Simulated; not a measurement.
MoSe$_{2}$ (P6_3/mmc), clamped-ion strain scan

These are results of DFT PBE+D3(BJ), scalar-relativistic, plane waves, PAW, not measurements. Settings: plane waves to 420 eV, k-mesh 12×12×2 (Γ-centred), Gaussian smearing 0.05 eV. No spin polarisation. Energies are free energies at this smearing, counted from the undisturbed cell; pressure is positive in compression.

Reference structure (relaxed at this level):

```yaml
crystal:
  lattice:
    - [3.27620, 0.00000, 0.00000]
    - [-1.63810, 2.83727, 0.00000]
    - [0.00000, 0.00000, 12.73177]
  atoms:
    - { symbol: Mo, position: [0.33333, 0.66667, 0.25000] }
    - { symbol: Mo, position: [0.66667, 0.33333, 0.75000] }
    - { symbol: Se, position: [0.33333, 0.66667, 0.61848] }
    - { symbol: Se, position: [0.66667, 0.33333, 0.11848] }
    - { symbol: Se, position: [0.33333, 0.66667, 0.88152] }
    - { symbol: Se, position: [0.66667, 0.33333, 0.38152] }
```

The cell is strained by ε times the Voigt pattern (1, -1, 0, 0, 0, 0) (xx, yy, zz, yz, xz, xy; engineering shear) with fractional coordinates fixed.

| ε | ΔE (meV/atom) |
| --- | --- |
| -0.1500 | 514.1 |
| -0.1125 | 276.2 |
| -0.0750 | 117.8 |
| -0.0375 | 28.5 |
| 0.0000 | 0.0 |
| 0.0375 | 26.8 |
| 0.0750 | 103.1 |
| 0.1125 | 220.7 |
| 0.1312 | 292.4 |
| 0.1500 | 372.3 |

**Question.** Predict the stress summed along the pattern (GPa, tension positive) at each point.

**Answer.**
```csv
ε,"stress summed along the pattern (GPa, tension positive)"
-0.1500,-56.13
-0.1125,-40.78
-0.0750,-25.88
-0.0375,-12.46
0.0000,0.00
0.0375,11.35
0.0750,20.84
0.1125,27.86
0.1312,30.55
0.1500,32.87
```

Cost: 10 runs of about 1.5 core-minutes in all, on AMD EPYC 9R45 (Zen 5) (shared hosts).